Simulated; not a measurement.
Crystal: PtS2.

```
Pt S
1.0
     3.54320    0.00000    0.00000
    -1.77160    3.06850    0.00000
     0.00000    0.00000    5.03880
Pt S
1 2
Direct
  0.00000 0.00000 0.00000
  0.66667 0.33333 0.77300
  0.33333 0.66667 0.22700
```

- Program: an electronic-structure code
- Task: relaxation of cell and atoms
- Functional: RPBE
- Dispersion: D3(BJ)
- Potentials or basis: built-in PAW
- Cutoff: 420 eV (not typed: the program's choice for these potentials)
- k mesh: 9 × 9 × 5
- Occupations: fermi-dirac, width 0.05 eV
- Spin: no spin polarisation

At the start: volume 18.26 Å³/atom.

Question: How do energy, volume and symmetry change on relaxing?

Answer: It ends after 10 steps and the volume is 14.15 Å³/atom (-22.5 %); space group P-3m1 (No. 164, to 0.05 Å).

Step by step:
| step | energy change (eV) | largest force (eV/Å) | volume (Å³) |
| --- | --- | --- | --- |
| 1 | 0.0000 | 0.8902 | 54.78 |
| 2 | -0.3313 | 0.1819 | 48.57 |
| 3 | -0.4836 | 0.1528 | 45.78 |
| 4 | -0.6150 | 0.0501 | 43.84 |
| 5 | -0.6697 | 0.1490 | 41.98 |
| 6 | -0.6754 | 0.0425 | 42.39 |
| 7 | -0.6755 | 0.0747 | 42.38 |
| 8 | -0.6757 | 0.0192 | 42.46 |
| 9 | -0.6758 | 0.0008 | 42.44 |
| 10 | -0.6735 | 0.0009 | 42.44 |

Final structure:
```cif
data_structure
_symmetry_space_group_name_H-M 'P 1'
_symmetry_Int_Tables_number 1
_cell_length_a 3.4813
_cell_length_b 3.4813
_cell_length_c 4.0439
_cell_angle_alpha 90.000
_cell_angle_beta 90.000
_cell_angle_gamma 120.000
_cell_volume 42.44
loop_
_atom_site_label
_atom_site_type_symbol
_atom_site_fract_x
_atom_site_fract_y
_atom_site_fract_z
_atom_site_occupancy
Pt1 Pt 0.00000 0.00000 0.00000 1
S1 S 0.66667 0.33333 0.70468 1
S2 S 0.33333 0.66667 0.29532 1
```

Caveat: the volume moved by over 15 %; the plane-wave basis is chosen anew once the cell has moved, so the energies of steps on either side of that aren't comparable; the volume moved by -23 % from the deposited cell, more than functionals usually miss; the PAW data sets come from PBE, with cores solved anew for the run's functional, which leaves a small shift of forces and pressure.

Time and hardware: the RPBE+D3(BJ) cell relaxation behind this (3 atoms in its input) needed 12 s of wall time on 2 threads of Intel Xeon Platinum 8259CL (Skylake/Cascade Lake), with a peak memory of 0.4 GiB. The command was `dft run input.yaml --threads 2 --pin off --max-ram 5632MiB --backend cpu --events-out ev --progress --plain --runs-dir out`. The host was shared, so the time is rough. The program was a development build.
